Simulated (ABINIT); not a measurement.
Crystal: VSe2.

```
Se V
1.0
     3.35500    0.00000    0.00000
    -1.67750    2.90552    0.00000
     0.00000    0.00000    6.13400
Se V
2 1
Cartesian
  1.6775 0.9685 4.6005
  0.0000 1.9370 1.5335
  0.0000 0.0000 0.0000
```

Base run:

```yaml
Program: ABINIT 10.8.3 (patched build)
Functional: PBEsol
Potentials_or_basis: JTH PAW PBE v2.0
Cutoff: 408 eV
k_mesh: 7 × 7 × 4
Occupations: fermi-dirac, width 0.05 eV
Spin: collinear spin, ferromagnetic start
Starting_moments: "[0.0, 0.0, 2.0] μB"
```

Its results: band gap on the k mesh none (metal or under the smearing width); pressure -1.3 GPa; net moment 0.60 μB per cell; site moments Se -0.03; V +0.59 μB; largest force 0.186 eV/Å.

Task: After a change of settings the same cell gave: band gap on the k mesh none (metal or under the smearing width); pressure -4.4 GPa; net moment 0.47 μB per cell; site moments Se -0.02; V +0.44 μB; largest force 0.035 eV/Å. Which change was it?
A. functional from PBEsol to PBE; k mesh from 7 × 7 × 4 to 5 × 5 × 3
B. functional from PBEsol to LDA; potentials or basis from JTH PAW PBE v2.0 to JTH PAW LDA v2.0
C. k mesh from 7 × 7 × 4 to 5 × 5 × 3
D. functional from PBEsol to PBE; k mesh from 7 × 7 × 4 to 4 × 4 × 2

Result: B.

Caveats: the PAW data sets were made with another functional, which shifts forces and pressure a little (some runs); this functional lacks dispersion, which binds the layers, so the pressure and a relaxed spacing across them are unreliable (some runs).

Wall times with 3 atoms in the input: PBE single point (3 runs), 32 to 62 s each; LDA single point, 47 s; PBEsol single point (3 runs), 58 to 82 s each. They ran on one thread of Arm Neoverse V1. Launch command: `abinit run.abi > log 2>&1`. Each time covers all that its run computed. The hosts were shared, so the times are rough.
